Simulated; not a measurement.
Clean, relaxed (101) slab of Si₂Mo (I4/mmm (No. 139)), 9 planes, outer planes Si (top) and Si (bottom):

```yaml
crystal:
  lattice:
    - [3.19007, 0.00000, 0.00000]
    - [-1.59504, 4.22346, 0.00000]
    - [0.00000, 0.00000, 24.88707]
  atoms:
    - { symbol: Si, position: [0.42990, 0.85980, 0.34154] }
    - { symbol: Mo, position: [0.14263, 0.28525, 0.38131] }
    - { symbol: Si, position: [0.85536, 0.71071, 0.42108] }
    - { symbol: Si, position: [0.57253, 0.14505, 0.46023] }
    - { symbol: Mo, position: [0.28450, 0.56908, 0.49985] }
    - { symbol: Si, position: [0.99840, 0.99676, 0.54043] }
    - { symbol: Si, position: [0.71355, 0.42693, 0.57997] }
    - { symbol: Mo, position: [0.42168, 0.84385, 0.61606] }
    - { symbol: Si, position: [0.13191, 0.26250, 0.65225] }
```

Level of theory: DFT PBEsol, scalar-relativistic, plane waves, PAW. Plane waves to 420 eV, a k mesh through Γ of 10×7×1 on the computed 9-atom cell and Gaussian smearing (0.10 eV); no spin polarisation. A dipole correction removes the field between periodic images along c.

Each adsorbate, one a 1×1 cell of 13.5 Å², is relaxed from two or three sites of the top face, and its lowest end is kept. E_ads counts from the clean slab and the free, spin-polarised adsorbate; heights from the highest slab atom; Δp along +c.

Task: Order the adsorbates from strongest to weakest binding.
A. Ge
B. CH
C. N

Result: B (-6.13 eV), C (-5.20 eV), A (-4.63 eV).

| adsorbate | lowest E_ads (eV) | bonded neighbours | height (Å) | Δp (e·Å) |
| --- | --- | --- | --- | --- |
| CH | -6.13 | 2 | 0.83 | +0.065 |
| N | -5.20 | 2 | 0.61 | -0.036 |
| Ge | -4.63 | 3 | 1.32 | -0.011 |

Spin polarisation was left out, and a magnetic state may lie lower.

Wall time of the runs, where recorded: PBEsol single point (2 runs), 35 s to 4.1 min each on one thread; PBEsol cell relaxation (3 atoms), 3.2 min on one thread; PBEsol relaxation (11 runs, 2 to 11 atoms), 30 s to 17 min each on 1 to 4 threads. They ran on various Arm Neoverse and Intel Xeon processors (where recorded). This isn't a like-for-like benchmark. Some hosts were shared with other jobs. The program was a development build.
